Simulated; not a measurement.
The cell is NaNbSe2 (P6_3/mmc) from a database structure; cell and atoms were relaxed with r2SCAN. Space group P6_3/mmc (No. 194), hexagonal; a = 3.566 Å, c = 14.840 Å in the conventional setting, 20.43 Å³ an atom. Na has 6 Se at 2.92 Å; Nb has 6 Se at 2.63 Å; Se has 3 Nb at 2.63 Å and 3 Na at 2.92 Å.

The questions ask for values computed with an electronic-structure code on this geometry. Calculated for a static, non-magnetic cell.

Problem. Is there a gap with PBE, and of what kind?

Solution. The PBE gap is indirect, 0.53 eV (Γ to K–Γ (0.50 of the way from K)), below the direct gap of 1.23 eV at K–Γ (0.70 of the way from K).

Problem. Estimate the gap with PBE+SOC on 12×12×2.

Solution. The PBE+SOC gap is indirect, 0.51 eV (Γ to K–Γ (0.54 of the way from K)), below the direct gap of 1.16 eV at H. The gap differs by -0.01 eV from PBE's.

Problem. What does r2SCAN give for the gap (12×12×2 mesh)?

Solution. The r2SCAN gap is indirect, 0.70 eV (Γ to K–Γ (0.54 of the way from K)), below the direct gap of 1.31 eV at H. The gap differs by +0.17 eV from PBE's.

Problem. How does the gap change from PBE to HSE06 (6×6×2)?

Solution. HSE06 gives an indirect gap of 0.98 eV, from Γ to K–Γ (0.54 of the way from K); the least direct gap is 1.53 eV at H. The gap differs by +0.45 eV from PBE's.

Problem. What does PBE0 give for the gap (6×6×2 mesh)?

Solution. The PBE0 gap is indirect, 1.61 eV (Γ to K–Γ (0.54 of the way from K)), below the direct gap of 2.15 eV at H. The gap differs by +1.09 eV from PBE's.

Problem. Roughly how does the cost of the PBE+SOC run (12×12×2) compare with r2SCAN's (12×12×2)?

Solution. About 6 times as much (4 core-minutes against 40 core-seconds, on 4 threads of Arm Neoverse V2 (shared host)).

Problem. What do these levels agree on?

Solution. r2SCAN covers 38 % of the step from PBE to HSE06, while HSE06 needs about 14 times r2SCAN's rough cost (on a coarser mesh). For gaps to 0.1 eV, spin-orbit coupling (up to 0.076 eV on PBE's least or direct gap) is at the margin. Among these functionals the gap stays indirect.

Only the levels marked +SOC include spin-orbit coupling.

Where an edge lies off the special points, it is a point of the mesh or the k point where a search put PBE's edge or least direct gap, reused for the other functionals, whose own edges may lie a little apart; PBE's own value is read along its path and can be a few hundredths of an eV high.
